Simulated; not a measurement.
TiPd under changes of volume

One of the cells (15.313 Å³/atom); the others are scaled copies at fixed shape and fractional positions:

```
Pd Ti
1.0
     2.81471    0.00000    0.00000
     0.00000    2.81471    0.00000
     0.00000    0.00000    3.86576
Pd Ti
1 1
Direct
  0.50000 0.50000 0.50000
  0.00000 0.00000 0.00000
```

The cell comes from a database or a generator and needn't be the stable form of this composition.

- Program: an electronic-structure code
- Functional: PBEsol
- Potentials or basis: built-in PAW
- Cutoff: 420 eV (not typed: the program's choice for these potentials)
- k mesh: 9 × 9 × 7
- Occupations: fermi-dirac, width 0.05 eV
- Spin: no spin polarisation

```tsv
volume (Å³/atom)	energy over the lowest point (meV/atom)	pressure (GPa)
14.395	11.78	7.3
14.701	2.12	3.1
15.007	0.00	-0.7
15.313	4.62	-4.0
15.620	?	?
15.926	31.27	-9.6
16.232	52.06	-12.0
```

Question: What does the run at 15.620 Å³/atom give?

Answer: Energy over the lowest point 15.26 meV/atom; pressure -7.0 GPa.

Worked out: A Birch-Murnaghan fit of order 3 (a polynomial in V^(-2/3)) to the other rows has its minimum at 14.94 Å³/atom with B0 = V·E''(V) = 176 GPa and B' = 4.6 at fixed shape and positions, which overstates the stiffness. It gives 15.28 meV/atom at 15.620 Å³/atom, against the run's 15.26, and -dE/dV = -7.0 GPa, against -7.0.

Energies are extrapolated to zero smearing.

Caveats: the PAW data sets come from PBE, with cores solved anew for the run's functional, which leaves a small shift of forces and pressure.

Cost: 7 timed runs behind this (PBEsol single point; inputs of 2 atoms) needed 1.8 to 2.9 s of wall time each (median 2.4 s), on one thread of Intel Xeon at 2.3 GHz. Launch command: `dft run input.yaml --threads 1 --pin off --max-ram 3584MiB --backend cpu --events-out ev --progress --plain --runs-dir out`. The hosts were shared with other jobs. The program was a development build.
